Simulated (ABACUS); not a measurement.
SnPt:

```
CELL_PARAMETERS angstrom
4.10140 0.00000 0.00000
-2.05070 3.55192 0.00000
0.00000 0.00000 5.44050
ATOMIC_POSITIONS crystal
Pt 0.00000 0.00000 0.50000
Pt 0.00000 0.00000 0.00000
Sn 0.66667 0.33333 0.75000
Sn 0.33333 0.66667 0.25000
```

Base run:

```yaml
Program: ABACUS 3.10.1
Functional: PBE
Potentials_or_basis: PseudoDojo NC SR 0.4.1 PBE standard
Cutoff: 1143 eV
Density_cutoff: 4572 eV
Basis: plane waves
k_mesh: 6 × 6 × 4
Occupations: fermi-dirac, width 0.05 eV
Spin: no spin polarisation
```

Its results: band gap on the k mesh none (metal or under the smearing width); pressure 8.0 GPa.

Question: After a change of settings the same cell gave: band gap on the k mesh none (metal or under the smearing width); pressure 7.0 GPa. Which change was it?
A. potentials or basis from PseudoDojo NC SR 0.4.1 PBE standard to GBRV ultrasoft 1.5 PBE; cutoff from 1143 eV to 544 eV; density cutoff from 4572 eV to 4354 eV; radial cutoff of the potentials (pseudo_rcut) from 7 bohr to 10 bohr; valence electrons from 64 to 60
B. potentials or basis from PseudoDojo NC SR 0.4.1 PBE standard to SG15 ONCV 1.2 PBE
C. potentials or basis from PseudoDojo NC SR 0.4.1 PBE standard to SPMS ONCV 1.0 PBE

Answer: A.

Caveats: there are fewer bands than atomic start orbitals, so a level may be missed at k points of high symmetry (some runs).

Time and hardware: 6 timed runs behind this (PBE single point; inputs of 4 atoms) needed 52 s to 2.1 min of wall time each (median 70 s), on 4 MPI ranks of Intel Xeon Platinum 8259CL (Skylake/Cascade Lake). Launch command: `OMP_NUM_THREADS=1 mpirun -np 4 abacus > log`. The hosts were shared with other jobs.
